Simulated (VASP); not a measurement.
# ZrS2 in VASP: a series of runs

Runs on ZrS2. Level: PBEsol. Tasks: single point.

All numbers are computed with VASP 6.6.1; they aren't measurements. Logs are shortened: lines on timing, memory, paths and dates and some standing lists are left out, and cuts for length are marked.

## Step 1: The cell of the first run

The cell holds a slab with vacuum, 12 atoms: a = 3.628 Å, b = 5.886 Å, c = 26.520 Å, α = 90.00°, β = 90.00°, γ = 90.00°.

## Step 2: Single point, PBEsol ((1 0 0) slab, atoms relaxed)

The input, INCAR:

```
SYSTEM = ZrS2
ALGO     = Fast           ! electronic algorithm
DIPOL    = 0.5 0.5 0.500
EDIFF    = 1E-6           ! SCF threshold, eV
ENCUT    = 520            ! plane-wave cutoff, eV
GGA      = PS             ! functional
IDIPOL   = 3            
ISIF     = 2              ! what is computed and relaxed
ISMEAR   = 0              ! smearing method
LASPH    = .TRUE.         ! aspherical terms in the spheres
LCHARG   = .FALSE.        ! write CHGCAR
LDIPOL   = .TRUE.       
LREAL    = .FALSE.        ! projectors in reciprocal space
LWAVE    = .FALSE.        ! write WAVECAR
NBANDS   = 60             ! bands
NELM     = 100            ! most SCF steps
PREC     = Accurate       ! precision mode
SIGMA    = 0.05           ! smearing width, eV
```

The input, KPOINTS:

```
k-points
0
G
  7 5 1
  0 0 0
```

The input, POSCAR:

```
ZrS2
1.0
    3.6278318689      0.0000000000      0.0000000000
    0.0000000000      5.8856979426      0.0000000000
    0.0000000000      0.0000000000     26.5199133834
Zr S
4 8
Direct
    0.5000000000     -0.0185952740      0.2954132706
    0.0000000000     -0.0312278027      0.4087136085
    0.5000000000     -0.0265437345      0.5259223805
    0.0000000000      0.0210667967      0.6423452343
    0.0000000000      0.7251258956      0.3156651728
    0.5000000000      0.2323088072      0.3634613965
    0.5000000000      0.7174452787      0.4391186093
    0.0000000000      0.2258544793      0.4780894251
    0.0000000000      0.7348031994      0.5610087270
    0.5000000000      0.2570149118      0.5904353557
    0.5000000000      0.8085326371      0.6855297477
    0.0000000000      0.3542148055      0.6942970719
```

Potentials or basis: VASP PAW PBE potentials, release 64 (Zr_sv, S).

The run is started by

```
$ cat potpaw_PBE.64/Zr_sv/POTCAR potpaw_PBE.64/S/POTCAR > POTCAR
$ mpirun -np 1 vasp_std > vasp.out
```

OUTCAR:

```text
SYSTEM = ZrS2
   EDIFF = 1E-6
   ENCUT = 520
   GGA = PS
   ISIF = 2
   ISMEAR = 0
   LASPH = .TRUE.
   LREAL = .FALSE.
   NELM = 100
   PREC = Accurate

 ion  position               nearest neighbor table
   1  0.500  0.981  0.295-   6 2.33   5 2.42   5 2.42   2 3.51   2 3.51
   2  0.000  0.969  0.409-   8 2.38   7 2.48   7 2.48   6 2.67   6 2.67   5 2.85   1 3.51   1 3.51
                             3 3.60   3 3.60
   3  0.500  0.973  0.526-  10 2.39   9 2.48   9 2.48   8 2.67   8 2.67   7 2.75   4 3.59   4 3.59
                             2 3.60   2 3.60
   4  0.000  0.021  0.642-  12 2.40  11 2.48  11 2.48  10 2.67  10 2.67   9 2.74   3 3.59   3 3.59

   5  0.000  0.725  0.316-   1 2.42   1 2.42   2 2.85
   6  0.500  0.232  0.363-   1 2.33   2 2.67   2 2.67
   7  0.500  0.717  0.439-   2 2.48   2 2.48   3 2.75
   8  0.000  0.226  0.478-   2 2.38   3 2.67   3 2.67
   9  0.000  0.735  0.561-   3 2.48   3 2.48   4 2.74
  10  0.500  0.257  0.590-   3 2.39   4 2.67   4 2.67
  11  0.500  0.809  0.686-   4 2.48   4 2.48
  12  0.000  0.354  0.694-   4 2.40

  LATTYP: Found a simple orthorhombic cell.
 ALAT       =     3.6278318689
 B/A-ratio  =     1.6223734052
 C/A-ratio  =     7.3101274650

  Lattice vectors:

 A1 = (   3.6278318689,   0.0000000000,   0.0000000000)
 A2 = (   0.0000000000,   5.8856979426,   0.0000000000)
 A3 = (   0.0000000000,   0.0000000000,  26.5199133834)

Analysis of symmetry for initial positions (statically):
=====================================================================
 Subroutine PRICEL returns:
 Original cell was already a primitive cell.

 Routine SETGRP: Setting up the symmetry group for a
 simple orthorhombic supercell.

 Subroutine GETGRP returns: Found  2 space group operations
 (whereof  2 operations were pure point group operations)
 out of a pool of  8 trial point group operations.

The static configuration has the point symmetry C_1h.

Analysis of symmetry for dynamics (positions and initial velocities):
=====================================================================
 Subroutine PRICEL returns:
 Original cell was already a primitive cell.

 Routine SETGRP: Setting up the symmetry group for a
 simple orthorhombic supercell.

 Subroutine GETGRP returns: Found  2 space group operations
 (whereof  2 operations were pure point group operations)
 out of a pool of  8 trial point group operations.

The dynamic configuration has the point symmetry C_1h.

 Subroutine INISYM returns: Found  2 space group operations
 (whereof  2 operations are pure point group operations),
 and found     1 'primitive' translations

----------------------------------------------------------------------------------------

                                     Primitive cell

  volume of cell :     566.2617

  direct lattice vectors                    reciprocal lattice vectors
     3.627831869  0.000000000  0.000000000     0.275646732  0.000000000  0.000000000
     0.000000000  5.885697943  0.000000000     0.000000000  0.169903384  0.000000000
     0.000000000  0.000000000 26.519913383     0.000000000  0.000000000  0.037707514

  length of vectors
     3.627831869  5.885697943 26.519913383     0.275646732  0.169903384  0.037707514

  position of ions in fractional coordinates (direct lattice)
     0.500000000  0.981404726  0.295413271
     0.000000000  0.968772197  0.408713609
     0.500000000  0.973456265  0.525922380
     0.000000000  0.021066797  0.642345234
     0.000000000  0.725125896  0.315665173
     0.500000000  0.232308807  0.363461396
     0.500000000  0.717445279  0.439118609
     0.000000000  0.225854479  0.478089425
     0.000000000  0.734803199  0.561008727
     0.500000000  0.257014912  0.590435356
     0.500000000  0.808532637  0.685529748
     0.000000000  0.354214805  0.694297072

  ion indices of the primitive-cell ions
   primitive index   ion index
                 1           1
                 2           2
                 3           3
[... 23 lines left out ...]
     0.000000000  0.000000000  0.037707514     0.000000000  0.000000000  1.000000000

  Length of vectors
     0.039378105  0.033980677  0.037707514

  Shift w.r.t. Gamma in fractional coordinates (k-lattice)
     0.000000000  0.000000000  0.000000000

 Subroutine IBZKPT returns following result:
 ===========================================

 Found     12 irreducible k-points:

 Following reciprocal coordinates:
            Coordinates               Weight
  0.000000  0.000000  0.000000      1.000000
  0.142857  0.000000  0.000000      2.000000
  0.285714  0.000000  0.000000      2.000000
  0.428571  0.000000  0.000000      2.000000
  0.000000  0.200000  0.000000      2.000000
  0.142857  0.200000  0.000000      4.000000
  0.285714  0.200000  0.000000      4.000000
  0.428571  0.200000  0.000000      4.000000
  0.000000  0.400000  0.000000      2.000000
  0.142857  0.400000  0.000000      4.000000
  0.285714  0.400000  0.000000      4.000000
  0.428571  0.400000  0.000000      4.000000
   k-points           NKPTS =     12   k-points in BZ     NKDIM =     12   number of bands    NBANDS=     60
   number of dos      NEDOS =    301   number of ions     NIONS =     12
   total plane-waves  NPLWV = 268800
   dimension x,y,z NGX =    28 NGY =   48 NGZ =  200
   dimension x,y,z NGXF=    56 NGYF=   96 NGZF=  400
   ions per type =               4   8
   NGX,Y,Z   is equivalent  to a cutoff of  12.83, 13.56, 12.54 a.u.
   NGXF,Y,Z  is equivalent  to a cutoff of  25.66, 27.12, 25.07 a.u.
 SYSTEM =  ZrS2
   PREC   = accura    normal or accurate (medium, high low for compatibility)
   ISTART =      0    job   : 0-new  1-cont  2-samecut
   ICHARG =      2    charge: 1-file 2-atom 10-const
   ISPIN  =      1    spin polarized calculation?
   LNONCOLLINEAR =      F non collinear calculations
   LSORBIT =      F    spin-orbit coupling
   LASPH  =      T    aspherical Exc in radial PAW
   ENCUT  =  520.0 eV  38.22 Ry    6.18 a.u.   6.75 10.94 49.31*2*pi/ulx,y,z
   NELM   =    100;   NELMIN=  2; NELMDL= -5     # of ELM steps
   EDIFF  = 0.1E-05   stopping-criterion for ELM
   LREAL  =      F    real-space projection
   EDIFFG = 0.1E-04   stopping-criterion for IOM
   NSW    =      0    number of steps for IOM
   IBRION =     -1    ionic relax: 0-MD 1-quasi-New 2-CG
   NFREE  =      0    steps in history (QN), initial steepest desc. (CG)
   ISIF   =      2    stress and relaxation
   ISYM   =      2    0-nonsym 1-usesym 2-fastsym
   POTIM  = 0.5000    time-step for ionic-motion
   TEBEG  =    0.0;   TEEND  =   0.0 temperature during run
   PSTRESS=    0.0 pullay stress
   NELECT =      96.0000    total number of electrons
   NUPDOWN=      -1.0000    fix difference up-down
   EMIN   =  10.00;   EMAX   =-10.00  energy-range for DOS
   EFERMI =   0.00;   METHOD = LEGACY
   ISMEAR =     0;   SIGMA  =   0.05  broadening in eV -4-tet -1-fermi 0-gaus
   EFERMI_NEDOS =   21; number of points for ismear=-14 and -15
   IALGO  =     68    algorithm
   IMIX   =      4    mixing-type and parameters
     AMIX     =   0.40;   BMIX     =  1.00
     AMIX_MAG =   1.60;   BMIX_MAG =  1.00
  volume/ion in A,a.u.               =      47.19       318.44
  Fermi-wavevector in a.u.,A,eV,Ry     =   0.906065  1.712215 11.169762  0.820954
  Thomas-Fermi vector in A             =   2.029708
   LORBIT       =      0    0 simple, 1 ext, 2 COOP (PROOUT), +10 PAW based schemes
   GGA     = PS    functional components
   LHFCALC =     F    Hartree Fock is set to
   AEXX    =    0.0000 exact exchange contribution
   IVDW    =     0    specifies the selected vdW correction
   LEPSILON=     F    determine dielectric tensor
   LRPA    =     F    only Hartree local field effects (RPA)
 non-spin polarized calculation
 RMM-DIIS sequential band-by-band and
 Gauss-broadening in eV      SIGMA  =   0.05
  energy-cutoff  :      520.00
  volume of cell :      566.26
 maximum number of plane-waves:     15278
 NGX is ok and might be reduce to    28
   NGX = 13   NGY = 21   NGZ = 99

 dipolmoment           0.000000      0.000000     -0.087551 electrons x Angstroem

 number of electron      95.9999998 magnetization

 dipolmoment           0.000000      0.000000      0.383788 electrons x Angstroem

 Free energy of the ion-electron system (eV)
  ---------------------------------------------------
  ext. energy  EPLUGINS =         0.00000000
  ---------------------------------------------------
  free energy    TOTEN  =       -83.76357780 eV

  energy without entropy =      -83.74207973  energy(sigma->0) =      -83.75282876

 E-fermi :  -0.0836     XC(G=0):  -5.2964

 val. band max:       -0.0836073020   @ k =   0.0000   0.4000   0.0000
 cond. band min:      -0.0753134778   @ k =   0.1429   0.2000   0.0000
 fundamental gap:      0.0082938242
 Fermi energy:        -0.0835635567

 k-point     1 :       0.0000    0.0000    0.0000
  band No.  band energies     occupation
      1     -49.9332      2.00000
      2     -49.7346      2.00000
      3     -49.1459      2.00000
      4     -48.4686      2.00000
      5     -28.1749      2.00000
      6     -28.0919      2.00000
[... 745 lines left out ...]
     59       2.8751      0.00000
     60       3.5288      0.00000

------------------------ aborting loop because EDIFF is reached ----------------------------------------

 vacuum level on the upper side and lower side of the slab       (xc-potential included)         1.308        -1.881

  FORCE on cell =-STRESS in cart. coord.  units (eV):
  Direction    XX          YY          ZZ          XY          YZ          ZX
  --------------------------------------------------------------------------------------
  -------------------------------------------------------------------------------------
  Total       -1.1569931     -1.5773934      0.0984847      0.0000000      0.0303422      0.0000000
  in kB       -3.2735888     -4.4630668      0.2786519      0.0000000      0.0858500      0.0000000
  external PRESSURE =      -2.4860012 kB  Pullay stress =       0.0000000 kB

 VOLUME and BASIS-vectors are now :
 -----------------------------------------------------------------------------
  energy-cutoff  :      520.00
  volume of cell :      566.26
      direct lattice vectors                 reciprocal lattice vectors
     3.627831869  0.000000000  0.000000000     0.275646732  0.000000000  0.000000000
     0.000000000  5.885697943  0.000000000     0.000000000  0.169903384  0.000000000
     0.000000000  0.000000000 26.519913383     0.000000000  0.000000000  0.037707514

 POSITION                                       TOTAL-FORCE (eV/Angst)
 -----------------------------------------------------------------------------------
      1.81392      5.77625      7.83433         0.000000      0.001655     -0.027995
      0.00000      5.70190     10.83905         0.000000     -0.002867     -0.004375
      1.81392      5.72947     13.94742         0.000000      0.002924     -0.023707
      0.00000      0.12399     17.03494         0.000000      0.000495     -0.002646
      0.00000      4.26787      8.37141         0.000000     -0.017871      0.003241
      1.81392      1.36730      9.63896         0.000000      0.019648      0.003585
      1.81392      4.22267     11.64539         0.000000     -0.018662      0.009885
      0.00000      1.32931     12.67889         0.000000      0.017320      0.011932
      0.00000      4.32483     14.87790         0.000000     -0.012557      0.007598
      1.81392      1.51271     15.65829         0.000000      0.011541      0.005792
      1.81392      4.75878     18.18019         0.000000     -0.008584      0.006865
      0.00000      2.08480     18.41270         0.000000      0.006958      0.009825
 -----------------------------------------------------------------------------------
    total drift:                                0.000000     -0.002148      0.000052

  FREE ENERGIE OF THE ION-ELECTRON SYSTEM (eV)
  ---------------------------------------------------
  free  energy   TOTEN  =       -83.7635777990 eV

  energy  without entropy=      -83.7420797290  energy(sigma->0) =      -83.75282876

 vacuum level on the upper side and lower side of the slab         6.338         3.082
```

Run time: 39 min. Hardware: 1 thread of Intel Xeon Platinum 8488C (Sapphire Rapids), shared host; peak memory 0.73 GiB.

What came out:

```
Free energy            : -83.7636 eV
Largest force          : 0.028 eV/Å
Band gap on the k mesh : none (metal or under the smearing width)
```

Forces on the atoms (eV/Å):
```
Zr   0.000  0.002 -0.028
Zr   0.000 -0.003 -0.004
Zr   0.000  0.003 -0.024
Zr   0.000  0.000 -0.003
S    0.000 -0.018  0.003
S    0.000  0.020  0.004
S    0.000 -0.019  0.010
S    0.000  0.017  0.012
S    0.000 -0.013  0.008
S    0.000  0.012  0.006
S    0.000 -0.009  0.007
S    0.000  0.007  0.010
```

Levels at points of the mesh, in eV from the Fermi level:
```tsv
k point	band 44	band 45	band 46	band 47	band 48	band 49	band 50	band 51	band 52	band 53
(0.00, 0.00, 0.00)	-1.12	-0.90	-0.49	-0.17	0.07	0.17	0.48	0.61	0.98	1.09
```

Caveat: the PAW data sets were made with another functional, which shifts forces and pressure a little.

## Step 3: Single point, PBEsol ((1 0 0) slab cut from the bulk)

The input, INCAR:

```
SYSTEM = ZrS2
  PREC = Accurate
  ENCUT = 520
  EDIFF = 1E-6
  ISMEAR = 0
  SIGMA = 0.05
  LREAL = .FALSE.
  LASPH = .TRUE.
  NELM = 100
  ALGO = Fast
  ISIF = 2
  LWAVE = .FALSE.
  LCHARG = .FALSE.
  LDIPOL = .TRUE.
  IDIPOL = 3
  DIPOL = 0.5 0.5 0.500
  GGA = PS
  NBANDS = 60
```

The input, KPOINTS:

```
regular mesh
0
G
  7 5 1
  0 0 0
```

The input, POSCAR:

```
ZrS2
1.0
    3.6278318689      0.0000000000      0.0000000000
    0.0000000000      5.8856979426      0.0000000000
    0.0000000000      0.0000000000     26.5199133834
Zr S
4 8
Direct
    0.5000000000      0.0000000000      0.2828063535
    0.0000000000      0.0000000000      0.4012756152
    0.5000000000      0.0000000000      0.5197448770
    0.0000000000      0.0000000000      0.6382141387
    0.0000000000      0.7531845502      0.3222961074
    0.5000000000      0.2468154498      0.3617858613
    0.5000000000      0.7531845502      0.4407653691
    0.0000000000      0.2468154498      0.4802551230
    0.0000000000      0.7531845502      0.5592346309
    0.5000000000      0.2468154498      0.5987243848
    0.5000000000      0.7531845502      0.6777038926
    0.0000000000      0.2468154498      0.7171936465
```

Potentials or basis: VASP PAW PBE potentials, release 64 (Zr_sv, S).

The run is started by

```
$ cat potpaw_PBE.64/Zr_sv/POTCAR potpaw_PBE.64/S/POTCAR > POTCAR
$ mpirun -np 1 vasp_std > vasp.out
```

Run time: 26 min. Hardware: 1 thread of Intel Xeon Platinum 8488C (Sapphire Rapids), shared host; peak memory 0.74 GiB.

It converged, with:

- Free energy: -82.7017 eV
- Largest force: 2.301 eV/Å
- Band gap on the k mesh: none (metal or under the smearing width)

Forces in eV/Å, atoms in the order of the input:
```
Zr   0.000  0.177  2.294
Zr   0.000 -0.331  1.295
Zr   0.000 -0.030  1.053
Zr   0.000 -0.159  1.470
S    0.000  0.208 -1.167
S    0.000 -0.041 -1.638
S    0.000 -0.058 -0.609
S    0.000  0.098 -0.613
S    0.000 -0.126 -0.616
S    0.000  0.173 -0.596
S    0.000  0.598 -0.104
S    0.000 -0.508 -0.769
```

Levels at points of the mesh, in eV from the Fermi level:
```csv
k point,band 45,band 46,band 47,band 48,band 49,band 50,band 51,band 52
"(0.00, 0.00, 0.00)",-0.47,-0.41,-0.19,0.06,0.34,0.40,0.48,0.91
```

Caveat: the PAW data sets were made with another functional, which shifts forces and pressure a little.
